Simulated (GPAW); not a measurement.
# ScF3 (Pm-3m) in GPAW: a series of runs

Runs on ScF3. Level: PBE. Tasks: single point.

All numbers are computed with GPAW 26.7.0; they aren't measurements. Logs are shortened: lines on timing, memory, paths and dates and some standing lists are left out, and cuts for length are marked. The log counts tension as positive stress, the text compression.

### 1 The structure

It takes space group Pm-3m (No. 221, cubic). Conventional cell: a = 4.012 Å, b = 4.012 Å, c = 4.012 Å, α = 90.00°, β = 90.00°, γ = 90.00°. Sc (site symmetry m-3m) is surrounded by 6 F at 2.01 Å. F (site symmetry 4/mmm) is surrounded by 2 Sc at 2.01 Å.

### 2 Single point, PBE

run.py

```python
from ase import Atoms
from ase.dft.bandgap import bandgap
from ase.io import write
from ase.units import Bohr, GPa
from gpaw import GPAW, PW
from gpaw.elf import elf_from_dft_calculation

atoms = Atoms(['Sc', 'F', 'F', 'F'],
              cell=[[4.01245, 0.0, 0.0],
                    [0.0, 4.01245, 0.0],
                    [0.0, 0.0, 4.01245]],
              scaled_positions=[[0.0, 0.0, 0.0],
                                [0.0, 0.0, 0.5],
                                [0.0, 0.5, 0.0],
                                [0.5, 0.0, 0.0]],
              pbc=True)

calc = GPAW(mode=PW(800),
            xc='PBE',
            kpts={'size': (7, 7, 7), 'gamma': True},
            occupations={'name': 'methfessel-paxton', 'order': 0, 'width': 0.018000000000000002},
            nbands=30,
            convergence={'density': 1e-05, 'energy': 1e-05},
            maxiter=150,
            txt='gpaw.txt')
atoms.calc = calc
energy = atoms.get_potential_energy()
forces = atoms.get_forces()
stress = atoms.get_stress()
calc.write('gs.gpw')
write('result.traj', atoms)
print(f'Energy: {energy:.6f} eV')
print('Forces (eV/A):')
print(forces.round(4))
print('Stress (GPa):', (stress / GPa).round(3))
print('Fermi level:', round(calc.get_fermi_level(), 4), 'eV')
print(f'Gap: {bandgap(calc)[0]:.4f} eV, direct: {bandgap(calc, direct=True)[0]:.4f} eV')

# fields on the real-space grid
write('density.cube', atoms, data=calc.get_pseudo_density() * Bohr**3)
write('potential.cube', atoms, data=calc.get_electrostatic_potential())
write('elf.cube', atoms, data=elf_from_dft_calculation(calc).data)
```

Potentials or basis: GPAW PAW data sets (gpaw-data 1.2.1), pw.

Launch:

```console
OMP_NUM_THREADS=1 python run.py
```

gpaw.txt:

```text
__  _  _
 | _ |_)|_||  |
 |__||  | ||/\| - 26.7.0

Input parameters:
  mode=PW(ecut=800.0),
  convergence={'density': 1e-05, 'energy': 1e-05},
  kpts=MonkhorstPack(size=(7, 7, 7), gamma=True),
  maxiter=150,
  nbands=30,
  occupations=Occupations(name='methfessel-paxton', order=0, width=0.018000000000000002),
  xc=XC(name='PBE')

Diagonalizing LCAO Hamiltonian
Converting LCAO to pw mode
   .---------.
  /|         |
 * |         |
 | |         |
 | |         |
 F .---------.
 |F         /
 Sc---F----*

Atoms  # Å, Bohr magnetons
|   | symbol |        x |        y |        z |    initial magnetic moments |
|---|--------|----------|----------|----------|-----------------------------|
| 0 |     Sc | 0.000000 | 0.000000 | 0.000000 | ( 0.0000,  0.0000,  0.0000) |
| 1 |      F | 0.000000 | 0.000000 | 2.006225 | ( 0.0000,  0.0000,  0.0000) |
| 2 |      F | 0.000000 | 2.006225 | 0.000000 | ( 0.0000,  0.0000,  0.0000) |
| 3 |      F | 2.006225 | 0.000000 | 0.000000 | ( 0.0000,  0.0000,  0.0000) |

Unit cell  # Å
| periodic |        x |        y |        z |  lengths |    angles |
|----------|----------|----------|----------|----------|-----------|
|      yes | 4.012450 | 0.000000 | 0.000000 | 4.012450 | 90.000000 |
|      yes | 0.000000 | 4.012450 | 0.000000 | 4.012450 | 90.000000 |
|      yes | 0.000000 | 0.000000 | 4.012450 | 4.012450 | 90.000000 |

Number of symmetries: 48
Symmetry operations  # r_c * U_cc + t_c -> r_c
|    | kind |            matrix            |
|----|------|------------------------------|
|  0 |  E   |  1, 0, 0,  0, 1, 0,  0, 0, 1 |
|  1 |  σ   |  1, 0, 0,  0, 1, 0,  0, 0,-1 |
|  2 |  σ   |  1, 0, 0,  0, 0, 1,  0, 1, 0 |
|  3 |  C4  |  1, 0, 0,  0, 0, 1,  0,-1, 0 |
|  4 |  C4  |  1, 0, 0,  0, 0,-1,  0, 1, 0 |
|  5 |  σ   |  1, 0, 0,  0, 0,-1,  0,-1, 0 |
|  6 |  σ   |  1, 0, 0,  0,-1, 0,  0, 0, 1 |
|  7 |  C2  |  1, 0, 0,  0,-1, 0,  0, 0,-1 |
|  8 |  σ   |  0, 1, 0,  1, 0, 0,  0, 0, 1 |
|  9 |  C2  |  0, 1, 0,  1, 0, 0,  0, 0,-1 |
| 10 |  C3  |  0, 1, 0,  0, 0, 1,  1, 0, 0 |
| 11 |  S6  |  0, 1, 0,  0, 0, 1, -1, 0, 0 |
| 12 |  S6  |  0, 1, 0,  0, 0,-1,  1, 0, 0 |
| 13 |  C3  |  0, 1, 0,  0, 0,-1, -1, 0, 0 |
| 14 |  C4  |  0, 1, 0, -1, 0, 0,  0, 0, 1 |
| 15 |  S4  |  0, 1, 0, -1, 0, 0,  0, 0,-1 |
| 16 |  C3  |  0, 0, 1,  1, 0, 0,  0, 1, 0 |
| 17 |  S6  |  0, 0, 1,  1, 0, 0,  0,-1, 0 |
| 18 |  σ   |  0, 0, 1,  0, 1, 0,  1, 0, 0 |
| 19 |  C4  |  0, 0, 1,  0, 1, 0, -1, 0, 0 |
| 20 |  C2  |  0, 0, 1,  0,-1, 0,  1, 0, 0 |
| 21 |  S4  |  0, 0, 1,  0,-1, 0, -1, 0, 0 |
| 22 |  S6  |  0, 0, 1, -1, 0, 0,  0, 1, 0 |
| 23 |  C3  |  0, 0, 1, -1, 0, 0,  0,-1, 0 |
| 24 |  S6  |  0, 0,-1,  1, 0, 0,  0, 1, 0 |
| 25 |  C3  |  0, 0,-1,  1, 0, 0,  0,-1, 0 |
| 26 |  C4  |  0, 0,-1,  0, 1, 0,  1, 0, 0 |
| 27 |  σ   |  0, 0,-1,  0, 1, 0, -1, 0, 0 |
| 28 |  S4  |  0, 0,-1,  0,-1, 0,  1, 0, 0 |
| 29 |  C2  |  0, 0,-1,  0,-1, 0, -1, 0, 0 |
| 30 |  C3  |  0, 0,-1, -1, 0, 0,  0, 1, 0 |
| 31 |  S6  |  0, 0,-1, -1, 0, 0,  0,-1, 0 |
| 32 |  C4  |  0,-1, 0,  1, 0, 0,  0, 0, 1 |
| 33 |  S4  |  0,-1, 0,  1, 0, 0,  0, 0,-1 |
| 34 |  S6  |  0,-1, 0,  0, 0, 1,  1, 0, 0 |
| 35 |  C3  |  0,-1, 0,  0, 0, 1, -1, 0, 0 |
| 36 |  C3  |  0,-1, 0,  0, 0,-1,  1, 0, 0 |
| 37 |  S6  |  0,-1, 0,  0, 0,-1, -1, 0, 0 |
| 38 |  σ   |  0,-1, 0, -1, 0, 0,  0, 0, 1 |
| 39 |  C2  |  0,-1, 0, -1, 0, 0,  0, 0,-1 |
| 40 |  σ   | -1, 0, 0,  0, 1, 0,  0, 0, 1 |
| 41 |  C2  | -1, 0, 0,  0, 1, 0,  0, 0,-1 |
| 42 |  C2  | -1, 0, 0,  0, 0, 1,  0, 1, 0 |
| 43 |  S4  | -1, 0, 0,  0, 0, 1,  0,-1, 0 |
| 44 |  S4  | -1, 0, 0,  0, 0,-1,  0, 1, 0 |
| 45 |  C2  | -1, 0, 0,  0, 0,-1,  0,-1, 0 |
| 46 |  C2  | -1, 0, 0,  0,-1, 0,  0, 0, 1 |
| 47 |  i   | -1, 0, 0,  0,-1, 0,  0, 0,-1 |

BZ-sampling:
  Number of BZ points: 343
  Number of IBZ points: 20

  Monkhorst-Pack size: [7, 7, 7]
  Monkhorst-Pack shift: [0, 0, 0]

K-points  # in reciprocal-cell coordinates
|     |                                coordinates |     weight |
|-----|--------------------------------------------|------------|
|   0 | (  0.00000000,   0.00000000,   0.00000000) | 0.00291545 |
|   1 | (  0.14285714,   0.00000000,   0.00000000) | 0.01749271 |
|   2 | (  0.14285714,   0.14285714,   0.00000000) | 0.03498542 |
|   3 | (  0.14285714,   0.14285714,   0.14285714) | 0.02332362 |
|   4 | (  0.28571429,   0.00000000,   0.00000000) | 0.01749271 |
|   5 | (  0.28571429,   0.14285714,   0.00000000) | 0.06997085 |
|   6 | (  0.28571429,   0.14285714,   0.14285714) | 0.06997085 |
|   7 | (  0.28571429,   0.28571429,   0.00000000) | 0.03498542 |
|   8 | (  0.28571429,   0.28571429,   0.14285714) | 0.06997085 |
|   9 | (  0.28571429,   0.28571429,   0.28571429) | 0.02332362 |
| ... |                                            |            |
|  19 | (  0.42857143,   0.42857143,   0.42857143) | 0.02332362 |

Plane wave coefficients: 3335
Cutoff: 800.0 eV

Spin-components: 1 (collinear spins)
Bands:           30
Projectors:      21
Spin-degeneracy: 2
Datatype:        complex128

Parallelization:
  kpt:    1
  domain: 1
  band:   1

Density:
  Valence electrons: 32.0
  Components: 1
  Grid points: [27 27 27]
  Charge: 0.0  # |e|

Potential:
  Grid points: [27 27 27]

species:
  Sc:
    name:    Scandium
    Z:       21.0
    valence: 11
    core:    10
    charge:  0.0  # [|e|]
    compensation charges:
      type: gauss
      rc: 0.39  # [Å]
      lmax: 2
    cutoffs:
      filter: 2.14  # [Å]
      core: 1.08  # [Å]
    projectors
    | kind |    occ | energy [eV] | rcut [Å] |
    |------|--------|-------------|----------|
    |   3s |  2.000 |     -55.031 |    1.228 |
    |   4s |  2.000 |      -4.183 |    1.228 |
    |   3p |  6.000 |     -33.625 |    1.281 |
    |   4p |  0.000 |      -1.467 |    1.281 |
    |   3d |  1.000 |      -3.233 |    1.196 |
    |    d |        |      23.979 |    1.196 |

    Using partial waves for Sc as LCAO basis

  F:
    name:    Fluorine
    Z:       9.0
    valence: 7
    core:    2
    charge:  0.0  # [|e|]
    compensation charges:
      type: gauss
      rc: 0.20  # [Å]
      lmax: 2
    cutoffs:
      filter: 1.14  # [Å]
      core: 0.74  # [Å]
    projectors
    | kind |    occ | energy [eV] | rcut [Å] |
    |------|--------|-------------|----------|
    |   2s |  2.000 |     -29.898 |    0.635 |
    |   2p |  5.000 |     -11.110 |    0.635 |
    |    s |        |      -2.687 |    0.635 |
    |    p |        |      16.102 |    0.635 |
    |    d |        |       0.000 |    0.635 |

    Using partial waves for F as LCAO basis

Reference energy: -28931.125476  # eV

eigensolver:
  PPCG
  Converge bands: occupied
  niter=2

density mixing:
  MSR1-Mixer
  Pratt-step length: 0.05
  Maximum mixing coefficient: 0.75
  Old densities: 10
  SVD Regularization: 0.005
  Good broyden scale: 1.0
  Trust region scale: 1.0
  Backstep threshold: 4.0
  History deletion threshold: 6.0
  Fourier metric: weight=20.0, sigma=0.015

occupation numbers:
  Methfessel-Paxton:
    width: 0.0180  # eV
    order: 0

poisson solver:
  ecut: 6400.0  # eV

xc functional:
  name: PBE with 2 nearest neighbor stencil

convergence criteria:
- Maximum integral of absolute [dens]ity change: 1e-05 electrons / valence electron
- Maximum [total energy] change in last 3 cyles: 1e-05 eV / valence electron
- Maximum integral of absolute [eigenst]ate change: 4e-08 eV^2 / valence electron
maximum number of iterations: 150

SCF iterations
|iter     | |      energy | eigst |  dens |
|---------|-|-------------|-------|-------|
|iter:   1| |  -28.174715 | +0.06 |       |
|iter:   2| |  -27.565334 | -1.56 | -1.00 |
|iter:   3| |  -25.933114 | -0.50 | -1.05 |
|iter:   4| |  -25.940457 | -2.23 | -1.57 |
|iter:   5| |  -25.948976 | -2.60 | -1.83 |
|iter:   6| |  -25.948920 | -4.60 | -2.97 |
|iter:   7| |  -25.948954c| -5.44 | -3.35 |
|iter:   8| |  -25.948958c| -6.21 | -3.84 |
|iter:   9| |  -25.948958c| -7.98c| -4.99 |
|iter:  10| |  -25.948958c| -8.45c| -5.46c|

Converged in 10 steps
Energy contributions relative to reference atoms: (reference = -28931.125476)

Energy contributions:
  Kinetic:          30.335411
  Coulomb:         -33.773567
  Zero:              0.329222
  External:          0.000000
  Xc:              -22.840024
  Entropy:           0.000000
  Spinorbit:         0.000000
  ----------------------------
  Free energy:     -25.948958
  Extrapolated:    -25.948958

dipole moment: (-34.792349, -34.792349, -34.792349)  # |e|*Ang

Fermi level: 0.088
Eigenvalues  # (at kpt = [0.000, 0.000, 0.000])
| band index |      eig [eV] | occ [0-2] |
|------------|---------------|-----------|
|          0 |       -48.218 |     2.000 |
|        ... |               |           |
|          8 |        -3.957 |     2.000 |
|          9 |        -3.957 |     2.000 |
|         10 |        -2.815 |     2.000 |
|         11 |        -2.815 |     2.000 |
|         12 |        -2.815 |     2.000 |
|         13 |        -2.768 |     2.000 |
[... 8 lines left out ...]
|         22 |        13.989 |     0.000 |
|         23 |        13.989 |     0.000 |
|        ... |               |           |
|         29 |        19.727 |     0.000 |

Gap: 6.359 eV
Transition (v -> c):
  (s=0, k=19, n=15, [0.43, 0.43, 0.43]) -> (s=0, k=0, n=16, [0.00, 0.00, 0.00])
Direct/indirect transitions are different
Direct gap: 6.856 eV
Transition at: (s=0, k=0, n=15, [0.00, 0.00, 0.00])

Forces  # eV/Ang
|        x |        y |        z |
|----------|----------|----------|
| -0.00000 | -0.00000 | -0.00000 |  # Sc   0
|  0.00000 | -0.00000 |  0.00000 |  # F    1
| -0.00000 |  0.00000 |  0.00000 |  # F    2
|  0.00000 |  0.00000 | -0.00000 |  # F    3

Stress tensor  # eV/Ang^3
|         x |         y |         z |
|-----------|-----------|-----------|
| -0.013444 | -0.000000 |  0.000000 |
| -0.000000 | -0.013444 |  0.000000 |
|  0.000000 |  0.000000 | -0.013444 |

# Writing to gs.gpw (mode='')
```

It took 37 s on 1 thread of Arm Neoverse V1, shared host; peak memory 0.21 GiB.

What came out:

```yaml
Free_energy: -25.9490 eV
Pressure: 2.2 GPa
Band_gap_on_the_k_mesh: 6.36 eV, indirect (least direct gap 6.86 eV)
```

Levels at points of the mesh, in eV from the valence-band top:
```csv
k point,band 13,band 14,band 15,band 16,band 17,band 18,band 19,band 20
"(0.00, 0.00, 0.00)",-0.54,-0.50,-0.50,-0.50,6.36,6.36,6.36,7.95
```

Caveat: an odd mesh through Γ misses points on the zone boundary, where band edges often lie. PBE gaps usually lie below the measured ones, often by a third to a half.

### 3 Single point, PBE

run.py

```python
from ase.dft.bandgap import bandgap
from ase.io import read, write
from ase.units import GPa
from gpaw import GPAW, PW

atoms = read('POSCAR')

calc = GPAW(mode=PW(800),
            xc='PBE',
            kpts={'size': (7, 7, 7), 'gamma': True},
            occupations={'name': 'methfessel-paxton', 'order': 0, 'width': 0.02},
            nbands=30,
            convergence={'density': 1e-05, 'energy': 1e-05},
            maxiter=150,
            txt='gpaw.txt')
atoms.calc = calc
energy = atoms.get_potential_energy()
forces = atoms.get_forces()
stress = atoms.get_stress()
calc.write('gs.gpw')
write('result.traj', atoms)
print(f'Energy: {energy:.6f} eV')
print('Forces (eV/A):')
print(forces.round(4))
print('Stress (GPa):', (stress / GPa).round(3))
print('Fermi level:', round(calc.get_fermi_level(), 4), 'eV')
print(f'Gap: {bandgap(calc)[0]:.4f} eV, direct: {bandgap(calc, direct=True)[0]:.4f} eV')
```

POSCAR

```
ScF3
1.0
    4.0124500000      0.0000000000      0.0000000000
    0.0000000000      4.0124500000      0.0000000000
    0.0000000000      0.0000000000      4.0124500000
Sc F
1 3
Direct
    0.0000000000      0.0000000000      0.0000000000
    0.0000000000      0.0000000000      0.5000000000
    0.0000000000      0.5000000000      0.0000000000
    0.5000000000      0.0000000000      0.0000000000
```

Potentials or basis: GPAW PAW data sets (gpaw-data 1.2.1), pw.

Launch:

```console
OMP_NUM_THREADS=1 python run.py
```

gpaw.txt:

```text
__  _  _
 | _ |_)|_||  |
 |__||  | ||/\| - 26.7.0

Input parameters:
  mode=PW(ecut=800.0),
  convergence={'density': 1e-05, 'energy': 1e-05},
  kpts=MonkhorstPack(size=(7, 7, 7), gamma=True),
  maxiter=150,
  nbands=30,
  occupations=Occupations(name='methfessel-paxton', order=0, width=0.02),
  xc=XC(name='PBE')

Diagonalizing LCAO Hamiltonian
Converting LCAO to pw mode
   .---------.
  /|         |
 * |         |
 | |         |
 | |         |
 F .---------.
 |F         /
 Sc---F----*

Atoms  # Å, Bohr magnetons
|   | symbol |        x |        y |        z |    initial magnetic moments |
|---|--------|----------|----------|----------|-----------------------------|
| 0 |     Sc | 0.000000 | 0.000000 | 0.000000 | ( 0.0000,  0.0000,  0.0000) |
| 1 |      F | 0.000000 | 0.000000 | 2.006225 | ( 0.0000,  0.0000,  0.0000) |
| 2 |      F | 0.000000 | 2.006225 | 0.000000 | ( 0.0000,  0.0000,  0.0000) |
| 3 |      F | 2.006225 | 0.000000 | 0.000000 | ( 0.0000,  0.0000,  0.0000) |

Unit cell  # Å
| periodic |        x |        y |        z |  lengths |    angles |
[... 215 lines left out ...]
  ----------------------------
  Free energy:     -25.948958
  Extrapolated:    -25.948958

dipole moment: (-34.792349, -34.792349, -34.792349)  # |e|*Ang

Fermi level: 0.088
Eigenvalues  # (at kpt = [0.000, 0.000, 0.000])
| band index |      eig [eV] | occ [0-2] |
|------------|---------------|-----------|
|          0 |       -48.218 |     2.000 |
|        ... |               |           |
|          8 |        -3.957 |     2.000 |
|          9 |        -3.957 |     2.000 |
|         10 |        -2.815 |     2.000 |
|         11 |        -2.815 |     2.000 |
|         12 |        -2.815 |     2.000 |
|         13 |        -2.768 |     2.000 |
[... 8 lines left out ...]
|         22 |        13.989 |     0.000 |
|         23 |        13.989 |     0.000 |
|        ... |               |           |
|         29 |        19.727 |     0.000 |

Gap: 6.359 eV
Transition (v -> c):
  (s=0, k=19, n=15, [0.43, 0.43, 0.43]) -> (s=0, k=0, n=16, [0.00, 0.00, 0.00])
Direct/indirect transitions are different
Direct gap: 6.856 eV
Transition at: (s=0, k=0, n=15, [0.00, 0.00, 0.00])

Forces  # eV/Ang
|        x |        y |        z |
|----------|----------|----------|
| -0.00000 | -0.00000 | -0.00000 |  # Sc   0
|  0.00000 | -0.00000 |  0.00000 |  # F    1
| -0.00000 |  0.00000 |  0.00000 |  # F    2
|  0.00000 |  0.00000 | -0.00000 |  # F    3

Stress tensor  # eV/Ang^3
|         x |         y |         z |
|-----------|-----------|-----------|
| -0.013444 | -0.000000 |  0.000000 |
| -0.000000 | -0.013444 |  0.000000 |
|  0.000000 |  0.000000 | -0.013444 |

# Writing to gs.gpw (mode='')
```

It took 37 s on 1 thread of Arm Neoverse V1, shared host; peak memory 0.23 GiB.

Results:

```
Free energy            : -25.9490 eV
Pressure               : 2.2 GPa
Band gap on the k mesh : 6.36 eV, indirect (least direct gap 6.86 eV)
```

Levels at points of the mesh, in eV from the valence-band top:
```tsv
k point	band 14	band 15	band 16	band 17	band 18	band 19
(0.00, 0.00, 0.00)	-0.50	-0.50	-0.50	6.36	6.36	6.36
```

Caveat: an odd mesh through Γ misses points on the zone boundary, where band edges often lie. As with any semilocal functional, this PBE gap is likely too small.
